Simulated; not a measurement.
# TeO2: the cell at several levels of theory

The task here is to estimate one member of a computed series from the others.

The runs shown are made with an electronic-structure code. PAW datasets, plane waves, zero pressure. No spin polarisation and no zero-point or thermal motion.

## Starting point

The symmetry is P4_12_12 (No. 92, tetragonal); conventional cell a = 4.796 Å, c = 7.626 Å, 14.62 Å³ an atom. Te has 4 O at 1.92–2.09 Å; O has 2 Te at 1.92–2.09 Å.

The structure in full:

```cif
data_structure
_symmetry_space_group_name_H-M 'P4_12_12'
_symmetry_Int_Tables_number 92
_cell_length_a 4.7960
_cell_length_b 4.7960
_cell_length_c 7.6260
_cell_angle_alpha 90.000
_cell_angle_beta 90.000
_cell_angle_gamma 90.000
_cell_volume 175.41
loop_
_atom_site_label
_atom_site_type_symbol
_atom_site_symmetry_multiplicity
_atom_site_Wyckoff_symbol
_atom_site_fract_x
_atom_site_fract_y
_atom_site_fract_z
_atom_site_occupancy
Te1 Te 4 a 0.02000 0.02000 0.00000 1
O1 O 8 b 0.14200 0.26800 0.18200 1
```

The first run:

File input.yaml:

```yaml
crystal:
  lattice:
    - [4.796, 0.0, 0.0]
    - [0.0, 4.796, 0.0]
    - [0.0, 0.0, 7.626]
  atoms:
    - { symbol: Te, position: [0.02, 0.02, 0.0] }
    - { symbol: Te, position: [0.48, 0.52, 0.25] }
    - { symbol: Te, position: [0.98, 0.98, 0.5] }
    - { symbol: Te, position: [0.52, 0.48, 0.75] }
    - { symbol: O, position: [0.142, 0.268, 0.182] }
    - { symbol: O, position: [0.232, 0.642, 0.432] }
    - { symbol: O, position: [0.858, 0.732, 0.682] }
    - { symbol: O, position: [0.768, 0.358, 0.932] }
    - { symbol: O, position: [0.642, 0.232, 0.568] }
    - { symbol: O, position: [0.732, 0.858, 0.318] }
    - { symbol: O, position: [0.358, 0.768, 0.068] }
    - { symbol: O, position: [0.268, 0.142, 0.818] }
kpoints:
  mp_grid: { grid: [6, 6, 4] }
hamiltonian:
  xc: pbe
scf:
  occupations: { method: fermi_dirac, width: 0.02 }
relax:
  f_tol: 0.005
  cell: {}
output:
  write_density: true
  write_potential: true
  elf: true
  volumetric_format: npy
```

On the command line:

```
> dft run input.yaml --threads 4 --pin off --max-ram 7372MiB --backend cpu --events-out ev --progress --plain --runs-dir out
```

Steps of the session up to this table: PBE: cell and atoms; Relaxation with r2SCAN; PBEsol: cell and atoms; LDA: cell and atoms.

One of the session's tables, all rows but one given; the rest of the session is left out.

```
 level  a (Å)  c (Å)  volume (Å³/atom)
   PBE  4.996  7.656            15.923
r2SCAN  4.845  7.704            15.067
PBEsol  4.838  7.469            14.569
   LDA      ?      ?                 ?
```

Q: Estimate the row for LDA from the others.

The run gave: a (Å): 4.744; c (Å): 7.373; volume (Å³/atom): 13.828. In the column «a (Å)» it is the lowest.

Wall times with 12 atoms in the input: LDA relaxation, 77 s; PBEsol relaxation, 79 s; r2SCAN relaxation, 2 min; PBE relaxation, 2.1 min. They ran on 4 threads of Arm Neoverse V1. Each time covers all that its run computed. The hosts were shared, and the program was a development build.
